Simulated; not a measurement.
Clean, relaxed (101) surface of Si₂W, space group I4/mmm (No. 139) (top face towards +c; atoms held fixed, by place in the list: 1, 2, 3, 4):

```xyz
9
Lattice="3.2025 0.0000 0.0000 -1.6012 4.2232 0.0000 0.0000 0.0000 24.9093" Properties=species:S:1:pos:R:3 pbc="T T T"
Si    0.0000    3.6334    8.5000
W     0.0000    1.2142    9.4912
Si    1.6012    3.0183   10.4825
Si    1.6012    0.6244   11.4634
W     0.0001    2.4194   12.4524
Si    0.0001    0.0062   13.4567
Si    1.6024    1.8120   14.4762
W     0.0006    3.5878   15.3452
Si    0.0018    1.1340   16.3098
```

These are results of DFT PBEsol, scalar-relativistic, plane waves, PAW, not measurements. Cutoff 420 eV; k points 10×7×1 on the computed 9-atom cell (Γ-centred); Gaussian smearing, width 0.10 eV; no spin polarisation. The cell repeats along c with a dipole correction in the vacuum.

HF is adsorbed on the top face, one adsorbate per 13.5 Å², and relaxed from 3 starting sites (fractions of a and b). The adsorption energy is E(slab + adsorbate) − E(slab) − E(free adsorbate, spin-polarised where open-shell). Heights count from the highest slab atom after relaxation. Δφ is the top face's. Δp counts per cell along +c. Bonded neighbours lie within 1.25 times the sum of covalent radii (1.35 for H) and, on that scale, within 12 % of the closest. With the adsorbate the cell is lengthened along c to keep the vacuum.

```tsv
start	ends at	E_ads (eV)	height (Å)	shortest contact	Δφ (eV)	Δp (e·Å)	whole?
top (Si) at (0.13, 0.27)	(0.13, 0.08), 0 bonded neighbours	-0.20	2.97	F–Si 3.09 Å	+0.28	-0.021	yes
hollow (W-Si) at (0.78, 0.56)	(0.76, 0.63), 0 bonded neighbours	-0.20	2.91	H–Si 3.39 Å	+0.52	-0.039	yes
bridge (Si-W) at (0.28, 0.56)	(0.07, 0.36), 0 bonded neighbours	-0.20	3.16	F–Si 3.20 Å	-0.01	0.000	yes
```

Among the sites tried, the lowest end comes from the top (Si) at (0.13, 0.27) start; the hollow (W-Si) at (0.78, 0.56) and the bridge (Si-W) at (0.28, 0.56) starts ended within 0.02 eV of it, though not always at the same place; other sites may lie lower.

Each end is the local minimum or symmetric point that its start leads to. The slab is only 7.9 Å thick, so the energies aren't converged with thickness.

Wall times, where recorded: PBEsol cell relaxation (3 atoms), 1.7 min on one thread; PBEsol relaxation (5 runs, 2 to 11 atoms), 48 s to 11 min each on 1 to 2 threads. They ran on Intel Xeon 6975P-C (Granite Rapids) or Intel Xeon Platinum 8259CL (Skylake/Cascade Lake), where recorded. Launch command of the longest: `dft run input.yaml --threads 2 --pin off --max-ram 5120MiB --backend cpu --events-out ev --progress --plain --runs-dir out`. The times give a sense of scale, and aren't a controlled comparison. Some hosts were shared, so the times are rough. The program was a development build.
